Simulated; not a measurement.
The system is LaS.

```xyz
2
Lattice="0.0000 2.9270 2.9270 2.9270 0.0000 2.9270 2.9270 2.9270 0.0000" Properties=species:S:1:pos:R:3 pbc="T T T"
La    0.0000    0.0000    0.0000
S     2.9270    2.9270    2.9270
```

Program: an electronic-structure code. Alike in all runs: cell as given; smearing fermi-dirac 0.05 eV; basis error allowed 0.001 eV/atom.

Q: Order these runs on this cell by their pressure, lowest first.
A. level PBEsol+U; potentials or basis all-electron LAPW, scalar-relativistic; spin off; U La f U = 2 eV; k mesh 8 × 8 × 8; cutoff (eV) 168
B. level PBEsol; potentials or basis all-electron LAPW, non-relativistic; spin off; k mesh 8 × 8 × 8; cutoff (eV) 166
C. level LDA; potentials or basis all-electron LAPW, relativistic spinors; spin SOC, no magnetisation; k mesh 6 × 6 × 6; cutoff (eV) 168

A: C (-3.9 GPa), A (-1.6 GPa), B (0.3 GPa).

Caveats: U is the effective U less J, on atomic orbitals that reach past the spheres (some runs); U without spin polarisation on a metal has little footing (some runs); relativity is left out, which matters for the heavier elements (some runs); the k mesh is thin for a metal, which can move the energy by tens of meV per atom (some runs).

Not every run made on this cell is shown here.

Run times: 3 timed runs behind this (inputs of 2 atoms) needed 5 to 31 s of wall time each, on 2 threads of Arm Neoverse V1 or Arm Neoverse V2. Of these: PBEsol band structure, 5 s; LDA band structure with spin-orbit coupling, 31 s. This isn't a like-for-like benchmark. The hosts were shared, so the times are rough. The program was a development build.
